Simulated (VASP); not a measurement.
Wanted: the native input for a VASP 6.6.1 run.

* Task: electric field gradients
* Functional: PBE
* Potentials or basis: VASP PAW PBE potentials, release 64 (H, C, N, O)
* Cutoff: 520 eV
* k mesh: 4 × 4 × 5
* Occupations: fermi-dirac, width 0.02 eV
* Spin: no spin polarisation
* Dipole correction: no
* Further INCAR settings: LREAL = Auto; ALGO = Normal; EDIFF = 1e-08; NBANDS = 38

The structure of H4CN2O lies in POSCAR:

```
H4CN2O
1.0
    5.5780000000      0.0000000000      0.0000000000
    0.0000000000      5.5780000000      0.0000000000
    0.0000000000      0.0000000000      4.6860000000
H C N O
8 2 4 2
Direct
    0.2547000000      0.7547000000      0.2852000000
    0.7547000000      0.7453000000      0.7148000000
    0.7453000000      0.2453000000      0.2852000000
    0.2453000000      0.2547000000      0.7148000000
    0.1427000000      0.6427000000      0.9649000000
    0.6427000000      0.8573000000      0.0351000000
    0.8573000000      0.3573000000      0.9649000000
    0.3573000000      0.1427000000      0.0351000000
    0.0000000000      0.5000000000      0.3282500000
    0.5000000000      0.0000000000      0.6717500000
    0.1447700000      0.6447700000      0.1785200000
    0.6447700000      0.8552300000      0.8214800000
    0.8552300000      0.3552300000      0.1785200000
    0.3552300000      0.1447700000      0.8214800000
    0.0000000000      0.5000000000      0.5962400000
    0.5000000000      0.0000000000      0.4037600000
```

These files were run (other wordings do the same):

INCAR

```
SYSTEM = H4CN2O
PREC = Accurate
ENCUT = 520
EDIFF = 1E-8
ISMEAR = -1
SIGMA = 0.02
LREAL = Auto
LASPH = .True.
NELM = 100
ALGO = Normal
ISIF = 2
LWAVE = .False.
LCHARG = .False.
GGA = PE
LEFG = .True.
NBANDS = 38
```

KPOINTS

```
regular mesh
0
Gamma
  4 4 5
  0 0 0
```

Potentials or basis: VASP PAW PBE potentials, release 64 (H, C, N, O).

Command:

```console
$ cat potpaw_PBE.64/H/POTCAR potpaw_PBE.64/C/POTCAR potpaw_PBE.64/N/POTCAR potpaw_PBE.64/O/POTCAR > POTCAR
$ mpirun -np 1 vasp_std > vasp.out
```

Results of the run:

```yaml
Pressure: 5.5 GPa
Largest_force: 1.269 eV/Å
Band_gap_on_the_k_mesh: 5.18 eV, direct
```

Caveat: the standard files for N, O and F lose accuracy on very short bonds; an odd mesh through Γ misses points on the zone boundary, where band edges often lie; forces of over 1 eV/Å show positions far from the minimum, so gaps and moduli don't describe the material at rest.

Wall time 2.4 min on 1 thread of Intel(R) Xeon(R) Platinum 8259CL CPU @ 2.50GHz (Skylake/Cascade Lake), with other jobs on the host, peak memory 0.26 GiB.
